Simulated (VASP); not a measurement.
Ca8TeF15 (a cell with a defect): single point with PBE

Ca8TeF15 (a cell with a defect):

```
Ca Te F
1.0
     0.00000    5.51605    5.51605
     5.51605    0.00000    5.51605
     5.51605    5.51605    0.00000
Ca Te F
8 1 15
Direct
  0.99830 0.99830 0.99830
  0.99830 0.99830 0.50509
  0.99830 0.50509 0.99830
  0.96338 0.51221 0.51221
  0.50509 0.99830 0.99830
  0.51221 0.96338 0.51221
  0.51221 0.51221 0.96338
  0.51221 0.51221 0.51221
  0.37500 0.37500 0.37500
  0.37953 0.37953 0.87047
  0.37953 0.87047 0.37953
  0.37953 0.87047 0.87047
  0.87047 0.37953 0.37953
  0.87047 0.37953 0.87047
  0.87047 0.87047 0.37953
  0.87500 0.87500 0.87500
  0.12500 0.12500 0.12500
  0.10372 0.10372 0.64628
  0.10372 0.64628 0.10372
  0.10372 0.64628 0.64628
  0.64628 0.10372 0.10372
  0.64628 0.10372 0.64628
  0.64628 0.64628 0.10372
  0.62500 0.62500 0.62500
```

```yaml
Program: VASP 6.6.1
Task: single point
Functional: PBE
Potentials_or_basis: VASP PAW PBE potentials, release 64 (Ca_sv, Te, F)
Cutoff: 520 eV
k_mesh: 3 × 3 × 3
Occupations: fermi-dirac, width 0.01 eV
Spin: no spin polarisation
```

```
Largest force          : 0.063 eV/Å
Band gap on the k mesh : 3.83 eV, direct
```

Forces in eV/Å, atoms in the order of the input:
```
Ca   0.029  0.029  0.029
Ca  -0.029 -0.029  0.029
Ca  -0.029  0.029 -0.029
Ca  -0.036  0.036  0.036
Ca   0.029 -0.029 -0.029
Ca   0.036 -0.036  0.036
Ca   0.036  0.036 -0.036
Ca  -0.036 -0.036 -0.036
Te   0.000  0.000  0.000
F    0.000  0.000 -0.024
F    0.000 -0.024  0.000
F    0.024  0.000  0.000
F   -0.024  0.000  0.000
F    0.000  0.024  0.000
F    0.000  0.000  0.024
F    0.000  0.000  0.000
F    0.000  0.000  0.000
F    0.000  0.000  0.033
F    0.000  0.033  0.000
F   -0.033  0.000  0.000
F    0.033  0.000  0.000
F    0.000 -0.033  0.000
F    0.000  0.000 -0.033
F    0.000  0.000  0.000
```

Levels at points of the mesh, in eV from the valence-band top:
```
           k point  band 94  band 95  band 96  band 97  band 98  band 99
(0.00, 0.00, 0.00)     0.00     0.00     0.00     3.83     4.44     4.44
```

It took 6.9 min on 1 thread of Intel(R) Xeon(R) Platinum 8488C (Sapphire Rapids), with other jobs on the host, peak memory 0.53 GiB.

Caveat: the cell carries a net charge on a neutralising background, which shifts energy and pressure; the cell is charged against a uniform background, so pressure and absolute levels hang on convention; spin-orbit coupling is left out, which moves the levels of the heavy elements. Expect the measured gap to be larger: semilocal functionals such as PBE lack the derivative discontinuity.
